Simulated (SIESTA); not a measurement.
A run of SIESTA 5.4.2 is set up as follows.

Contents of BiS.fdf:

```
SystemName                      BiS
SystemLabel                     BiS
NumberOfSpecies                 2
NumberOfAtoms                   4
%block ChemicalSpeciesLabel
  1  83 Bi
  2  16 S
%endblock ChemicalSpeciesLabel

LatticeConstant                 1.0 Ang
%block LatticeVectors
     2.8471080000    -2.8045160000     0.0000000000
     2.8471080000     2.8045160000     0.0000000000
    -1.6582870000     0.0000000000    10.9252300000
%endblock LatticeVectors
AtomicCoordinatesFormat         Fractional
%block AtomicCoordinatesAndAtomicSpecies
     0.8123790000     0.8161000000     0.6593690000  1  Bi
     0.1873150000     0.1952320000     0.3451070000  1  Bi
     0.2740330000     0.2672150000     0.6188990000  2  S
     0.7359920000     0.7370280000     0.3825880000  2  S
%endblock AtomicCoordinatesAndAtomicSpecies

%block kgrid.MonkhorstPack
    7   0   0  0.0
    0   7   0  0.0
    0   0   3  0.0
%endblock kgrid.MonkhorstPack
XC.Functional                   GGA
XC.Authors                      PBE
PAO.BasisSize                   DZP
PAO.EnergyShift                 0.003 Ry
Mesh.Cutoff                     500 Ry
OccupationFunction              FD
ElectronicTemperature           0.05 eV
MaxSCFIterations                120
SCF.MustConverge                false
SCF.Mixer.Method                Pulay
SCF.Mixer.Weight                0.25
SCF.Mixer.History               8
SCF.DM.Tolerance                5.0e-05
SCF.H.Tolerance                 1.0e-03 eV
WriteForces                     true
Charge.Mulliken                 end
%block PAO.Basis
  Bi 4
  n=6 0 2
    5.784 0.000
  n=6 1 2
    8.130 0.000
  n=5 2 2
    3.882 0.000
  n=6 2 1
    8.130
%endblock PAO.Basis
```

Potentials or basis: PseudoDojo 0.4 standard (PBE files), DZP (energy shift 0.003 Ry; two zetas on semicore shells).

The run is started by

```sh
$ siesta BiS.fdf > BiS.out 2>&1
```

Problem. Predict the largest force.

Solution. 0.344 eV/Å.

Problem. Predict the band gap on the k mesh.

Solution. None (metal or under the smearing width).

Forces on the atoms (eV/Å):
```
Bi  -0.122 -0.043  0.274
Bi   0.166 -0.052 -0.296
S    0.087  0.056 -0.158
S   -0.131  0.038  0.181
```

Caveat: spin-orbit coupling is left out, which moves the levels of the heavy elements; the basis of atomic orbitals isn't converged, which shifts pressures, moduli and gaps.

Cost: the PBE single point behind this (4 atoms in its input) took 38 s of wall time on one thread of Arm Neoverse V1. The host was shared with other jobs.
